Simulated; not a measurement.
A plane-wave DFT run (scalar-relativistic PAW potentials unless the input names others): input and command.

```yaml
crystal:
  lattice:
    - [2.9035873945, 0.0, 0.0]
    - [0.0, 5.2050894138, 0.0]
    - [0.0, 0.0, 23.5077396613]
  atoms:
    - { symbol: Ta, position: [0.0, 0.5, 0.3615830413] }
    - { symbol: "N", position: [0.0, 0.0, 0.3615830413] }
    - { symbol: Ta, position: [0.5, 0.0, 0.4255015596] }
    - { symbol: "N", position: [0.0, 0.2371075602, 0.4686617958] }
    - { symbol: "N", position: [0.0, 0.7628924398, 0.4686617958] }
    - { symbol: Ta, position: [0.5, 0.5, 0.4987017197] }
    - { symbol: Ta, position: [0.0, 0.0, 0.5405411683] }
    - { symbol: "N", position: [0.0, 0.5, 0.5655491612] }
    - { symbol: O, position: [0.0, 0.5, 0.6189121738] }
basis:
  ecutwfc: "200 eV"
kpoints:
  mp_grid: { grid: [10, 6, 1] }
hamiltonian:
  xc: pbesol
scf:
  occupations: { method: gaussian, width: 0.1 }
output:
  forces: true
  eigenvalues: true
efield:
  axis: 3
  dipole_correction: true
  ramp_width: 0.04
```

```bash
dft run input.yaml --threads 2 --pin off --max-ram 5120MiB --backend cpu --events-out ev --progress --plain --runs-dir out
```

Abridged log:
```
Warning: basis.ecutwfc = 200 eV is below the records' recommended 420 eV, and the density's cutoff is lower with it unless basis.ecutrho_ratio is high enough to keep the records' density cutoff: compare with a run at a higher cutoff
Pseudopotentials: kind: paw
Pseudopotential: Ta, paw, valence charge 13, recommended cutoff 420 eV (normal)
Pseudopotential: N, paw, valence charge 5, recommended cutoff 420 eV (normal)
Pseudopotential: O, paw, valence charge 6, recommended cutoff 420 eV (normal)
Functional definition: PBEsol
Crystal: 9 atoms, lattice volume = 355.283 Å³
Basis set: ecut = 200 eV, 2285 PW (Γ), exchange–correlation on 30×50×240 points (8 copies of the dense FFT grid, shifted against one another)
Bands: 48, of which v1, the nominal top of the filled ones, is band 39 counted from 1 (38 counted from 0)
Symmetry: 4 space group operations
Space group: Pmm2 (ITA 25), of the structure as read, at distance tolerance 7.1e-5 Å
k-points: 24 of 60
Initial density: superposition of atomic densities (neutral atoms: chi_scale 0, normalization atom), corrected by the library's trained network
Initial wavefunctions: pseudopotential atomic-orbital guess
Functional: x = pbesol(κ = 0.804, μ = 0.12345679), c = pbesol(β = 0.046)
SCF iter   1: F=—  HF=-41277.574371 eV  |F-HF|=—  |Δ(HF+E_count)|=         —  Δρ=7.24e-2  dr2=3.58e1  ethr=1.77e-3  p=-0.101 e·Å  D=-5.15e-2 V/Å  ΔV_dip=1.21 eV  dr2_dipole=8.75e0  V_vac-E_F(+/−)=5.50/4.29 eV  ⟨swp⟩=7.7  Hψ=5481  notcnv=0
efield: sawtooth ramp at fractional position 0.9702 (placed from the atoms, in the widest stretch of the axis that holds none; the zero of the levels goes with the place), width 0.0400; the density the first Hamiltonian is built on has a dipole p = -0.101 e·Å; the dipole correction subtracts the counter field D = -5.15e-2 V/Å, which shifts the + side's vacuum level by +1.21 eV against the − side's; the planar-averaged density in the ramp window peaks in size at 2.7e-5 e/Å³
SCF iter   2: F=—  HF=-41276.948690 eV  |F-HF|=—  |Δ(HF+E_count)|=   6.26e-1  Δρ=5.35e-2  dr2=2.88e1  ethr=1.77e-3  p=0.002 e·Å  D=1.25e-3 V/Å  ΔV_dip=-0.03 eV  dr2_dipole=6.91e0  V_vac-E_F(+/−)=5.52/5.55 eV  ⟨swp⟩=3.9  Hψ=3068  notcnv=0  defer=64
SCF iter   3: F=—  HF=-41275.032539 eV  |F-HF|=—  |Δ(HF+E_count)|=    1.92e0  Δρ=2.13e-2  dr2=4.73e0  ethr=1.77e-3  p=-0.015 e·Å  D=-7.81e-3 V/Å  ΔV_dip=0.18 eV  dr2_dipole=1.28e0  V_vac-E_F(+/−)=5.27/5.08 eV  ⟨swp⟩=3.1  Hψ=2626  notcnv=0  defer=62
SCF iter   4: F=—  HF=-41274.678873 eV  |F-HF|=—  |Δ(HF+E_count)|=   3.54e-1  Δρ=7.42e-3  dr2=7.01e-1  ethr=1.77e-3  p=-0.052 e·Å  D=-2.65e-2 V/Å  ΔV_dip=0.62 eV  dr2_dipole=2.39e-1  V_vac-E_F(+/−)=5.64/5.02 eV  ⟨swp⟩=2.0  Hψ=1884  notcnv=0  defer=63
SCF iter   5: F=—  HF=-41274.722809 eV  |F-HF|=—  |Δ(HF+E_count)|=   4.39e-2  Δρ=1.27e-2  dr2=2.49e0  ethr=8.98e-4  p=-0.102 e·Å  D=-5.18e-2 V/Å  ΔV_dip=1.22 eV  dr2_dipole=7.72e-1  V_vac-E_F(+/−)=6.02/4.80 eV  ⟨swp⟩=2.1  Hψ=1830  notcnv=0  defer=60  recentre
SCF iter   6: F=—  HF=-41274.658645 eV  |F-HF|=—  |Δ(HF+E_count)|=   6.42e-2  Δρ=1.84e-3  dr2=5.48e-2  ethr=8.98e-4  p=-0.075 e·Å  D=-3.84e-2 V/Å  ΔV_dip=0.90 eV  dr2_dipole=1.92e-2  V_vac-E_F(+/−)=5.83/4.93 eV  ⟨swp⟩=2.0  Hψ=1334  notcnv=0  defer=59
SCF iter   7: F=—  HF=-41274.657444 eV  |F-HF|=—  |Δ(HF+E_count)|=   1.20e-3  Δρ=5.01e-4  dr2=2.50e-3  ethr=7.02e-5  p=-0.079 e·Å  D=-4.04e-2 V/Å  ΔV_dip=0.95 eV  dr2_dipole=8.53e-4  V_vac-E_F(+/−)=5.85/4.91 eV  ⟨swp⟩=1.9  Hψ=1342  notcnv=0  defer=58
SCF iter   8: F=—  HF=-41274.657618 eV  |F-HF|=—  |Δ(HF+E_count)|=   1.74e-4  Δρ=2.35e-4  dr2=6.71e-4  ethr=3.20e-6  p=-0.080 e·Å  D=-4.09e-2 V/Å  ΔV_dip=0.96 eV  dr2_dipole=2.19e-4  V_vac-E_F(+/−)=5.86/4.90 eV  ⟨swp⟩=2.0  Hψ=1543  notcnv=0  defer=58
SCF iter   9: F=—  HF=-41274.657585 eV  |F-HF|=—  |Δ(HF+E_count)|=   3.28e-5  Δρ=3.20e-5  dr2=6.42e-6  ethr=8.60e-7  p=-0.081 e·Å  D=-4.12e-2 V/Å  ΔV_dip=0.97 eV  dr2_dipole=1.24e-7  V_vac-E_F(+/−)=5.86/4.89 eV  ⟨swp⟩=1.9  Hψ=1312  notcnv=0  defer=58
SCF iter  10: F=—  HF=-41274.657960 eV  |F-HF|=—  |Δ(HF+E_count)|=   3.75e-4  Δρ=2.32e-5  dr2=3.40e-6  ethr=8.22e-9  p=-0.081 e·Å  D=-4.13e-2 V/Å  ΔV_dip=0.97 eV  dr2_dipole=5.03e-7  V_vac-E_F(+/−)=5.86/4.89 eV  ⟨swp⟩=3.0  Hψ=2414  notcnv=0  defer=58
SCF iter  11: F=—  HF=-41274.657960 eV  |F-HF|=—  |Δ(HF+E_count)|=   4.88e-7  Δρ=1.13e-5  dr2=1.83e-6  ethr=4.36e-9  p=-0.081 e·Å  D=-4.13e-2 V/Å  ΔV_dip=0.97 eV  dr2_dipole=6.66e-7  V_vac-E_F(+/−)=5.86/4.89 eV  ⟨swp⟩=2.0  Hψ=1631  notcnv=0  defer=58
SCF iter  12: F=—  HF=-41274.657961 eV  |F-HF|=—  |Δ(HF+E_count)|=   2.83e-7  Δρ=5.04e-6  dr2=4.17e-7  ethr=2.34e-9  p=-0.081 e·Å  D=-4.13e-2 V/Å  ΔV_dip=0.97 eV  dr2_dipole=1.52e-7  V_vac-E_F(+/−)=5.86/4.89 eV  ⟨swp⟩=1.1  Hψ=1097  notcnv=0  defer=58
SCF iter  13: F=-41274.657961 eV  HF=-41274.657961 eV  |F-HF|=1.14e-8  |Δ(HF+E_count)|=   7.59e-8  Δρ=7.93e-7  dr2=4.28e-9  ethr=1.28e-10  p=-0.081 e·Å  D=-4.13e-2 V/Å  ΔV_dip=0.97 eV  dr2_dipole=2.32e-12  V_vac-E_F(+/−)=5.86/4.89 eV  ⟨swp⟩=15.5  Hψ=5102  notcnv=0
WARN: efield: at this solve's end the planar-averaged density reaches 4.24e-5 e/Å³ inside the ramp window [0.9277, 0.0528] (bound 1e-5 e/Å³); by the running means of the window's planes the mean density over a ramp is at most 2.62e-5 e/Å³, which is held to the bound (the quickstart, § The vacuum guard, A window that rings); the window's nearer edge stands 7.26 Å from this solve's nearest atom along the axis. Its work functions, free energy, forces, stress, dipole, levels and responses can be off, and this figure does not tell by how much. A short vacuum, a low `basis.ecutwfc` or `basis.ecutrho ...
SCF 1 converged in 13 iterations: F = -41274.657961 eV  dr2 = 4.28e-9
SCF converged after 13 iterations
Free energy (F): -41274.657961 eV
Harris-Foulkes:  -41274.657961 eV  (|F-HF|=1.14e-8)
Internal energy: -41274.618168 eV  (E = F + TS)
E sigma→0 (E₀):  -41274.638064 eV
Entropy (-TS):   -0.039793 eV (-4.421 meV/atom)
Fermi energy:    1.240752 eV
Dipole field:    D = -0.041316 V/Å  (p = -0.081121 e·Å, saw-weighted, corrected)
Work function:   Φ+ = 5.8573 eV   Φ− = 4.8864 eV
Levels:          The Fermi level and band energies are counted from a zero that moves with the ramp; work functions are not
Vacuum region:   at the solve's end the planar-averaged density reaches 4.24e-5 e/Å³ inside the ramp window [0.9277, 0.0528] (bound 1e-5 e/Å³); by the running means of the window's planes the mean density over a ramp is at most 2.62e-5 e/Å³, which is held to the bound (the quickstart, § The vacuum guard, A window that rings)
--- Forces (eV/Å), atoms counted from 1 ---
  atom   1  Ta     0.00000000     0.00000000     1.24919024
  atom   2  N      0.00000000     0.00000000     0.83762646
  atom   3  Ta     0.00000000     0.00000000    -2.57185242
  atom   4  N      0.00000000    -0.36545067     0.07044249
  atom   5  N      0.00000000     0.36545067     0.07044249
  atom   6  Ta     0.00000000     0.00000000    -0.09768320
  atom   7  Ta     0.00000000     0.00000000     0.12157134
  atom   8  N      0.00000000     0.00000000     2.23691952
  atom   9  O      0.00000000     0.00000000    -1.91642737
```

Apart from outputs, empty bands and the relaxation, which only the reference makes, the input differs from a reference run on usual settings in basis.ecutwfc: 420 → "200 eV". The reference, at the same geometry, ended its own course with largest force 2.607 eV/Å (on an atom or along a direction that it held fixed), no gap on the mesh. This run converged in 13 SCF iterations with an energy at zero smearing 2.7 eV/atom above the reference's, largest force 2.572 eV/Å, no gap on the mesh. Its cutoff is looser than usual, and the result moved.

Time: 10 s on 2 threads of AMD EPYC 7R43 64-Core Processor (Zen 3), with other jobs on the host, peak memory 0.44 GiB.